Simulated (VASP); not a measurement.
Runs of VASP 6.6.1 on HfS2. Symmetry: P-3m1, No. 164, trigonal system. The conventional cell has a = 3.640 Å, b = 3.640 Å, c = 6.056 Å, α = 90.00°, β = 90.00°, γ = 120.00°. Hf (site symmetry -3m) is surrounded by 6 S at 2.54 Å. S (site symmetry 3m) is surrounded by 3 Hf at 2.54 Å. The cell is a database's computed one.

```tsv
task	level	cell	cutoff (eV)	smearing	gap on the mesh (eV)	pressure (GPa)	relaxed volume (Å³/atom)	largest force (eV/Å)
relaxation of cell and atoms	PBE+rVV10	relaxed	600	fermi-dirac 0.05 eV	1.10	0.0	22.66	0.01
relaxation of cell and atoms	PBEsol+D3	relaxed	600	fermi-dirac 0.05 eV	0.67	0.0	20.80	-
relaxation of cell and atoms	PBEsol+D3(BJ)	relaxed	600	fermi-dirac 0.05 eV	0.52	0.0	20.21	0.01
relaxation of cell and atoms	PBE+D3(BJ)	relaxed	600	fermi-dirac 0.05 eV	0.91	0.0	21.57	-
single point	PBE	as given	520	gaussian 0.028 eV	1.22	(b)	-	0.15
relaxation of cell and atoms	PBE+D4	relaxed	600	fermi-dirac 0.05 eV	1.02	0.0	22.05	-
relaxation of cell and atoms	PBE+D3	relaxed	600	fermi-dirac 0.05 eV	1.04	0.0	22.22	-
relaxation of cell and atoms	PBE+TS	relaxed	600	fermi-dirac 0.05 eV	0.90	0.0	(a)	-
```

Alike in all rows: potentials or basis VASP PAW PBE potentials, release 64 (Hf_pv, S); no spin polarisation; k mesh 8 × 8 × 5.

Task: Estimate the missing entries.

Result: (a) 21.69; (b) 1.3.

Caveats: spin-orbit coupling is left out, which moves the levels of the heavy elements; an odd mesh through Γ misses points on the zone boundary, where band edges often lie; the PAW data sets were made with another functional, which shifts forces and pressure a little (some runs); this functional lacks dispersion, which binds the layers, so the pressure and a relaxed spacing across them are unreliable (some runs).

A k mesh can miss the band edges, and the runs leave out spin-orbit coupling on Hf.

Cost: 8 timed runs behind this (inputs of 3 atoms) took 25 s to 11 min of wall time each (median 3.2 min), on one MPI rank of Intel Xeon 6975P-C (Granite Rapids). Of these: PBE single point, 25 s; PBE+D4 cell relaxation, 2 min; PBE+D3 cell relaxation, 2.7 min; PBEsol+D3 cell relaxation, 2.8 min; PBEsol+D3(BJ) cell relaxation, 3.7 min; PBE+D3(BJ) cell relaxation, 3.7 min. Launch command: `mpirun -np 1 vasp_std > vasp.out`. Each time covers all that its run computed. The hosts were shared with other jobs.
